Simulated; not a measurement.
The system is MgTl.

```
CELL_PARAMETERS angstrom
3.62800 0.00000 0.00000
0.00000 3.62800 0.00000
0.00000 0.00000 3.62800
ATOMIC_POSITIONS crystal
Tl 0.50000 0.50000 0.50000
Mg 0.00000 0.00000 0.00000
```

- Program: an electronic-structure code
- Task: single point
- Functional: PBEsol
- Potentials or basis: all-electron LAPW, scalar-relativistic
- Cutoff: 157 eV (chosen from the basis error)
- Basis error allowed: 0.001 eV/atom
- k mesh: 7 × 7 × 7
- Occupations: fermi-dirac, width 0.05 eV
- Spin: no spin polarisation

On this cell: pressure -0.9 GPa; largest force zero by symmetry; band gap on the k mesh none (metal or under the smearing width).

The same run follows on a disturbed copy (atoms moved at random, drawn with an rms of 0.05 Å):

```
Tl Mg
1.0
     3.62800    0.00000    0.00000
     0.00000    3.62800    0.00000
     0.00000    0.00000    3.62800
Tl Mg
1 1
Direct
  0.49819 0.50167 0.49561
  0.99246 0.00681 0.00987
```

What does the disturbed cell give?

The energy (extrapolated to zero smearing) moves by +1.5 meV/atom; pressure -0.9 GPa; largest force 0.100 eV/Å; band gap on the k mesh none (metal or under the smearing width).

Forces in eV/Å, atoms in the order of the input:
```
Tl  -0.036  0.032  0.088
Mg   0.036 -0.032 -0.088
```

Of two timed runs behind this (PBEsol single point; inputs of 2 atoms), the shorter took 5.7 s of wall time and the longer 43 s, on one thread of AMD EPYC 7R13 (Zen 3). Launch command: `dft run input.yaml --threads 1 --pin off --max-ram 3072MiB --backend cpu --events-out ev --progress --plain --runs-dir out`. The hosts were shared, so the times are rough. The program was a development build.
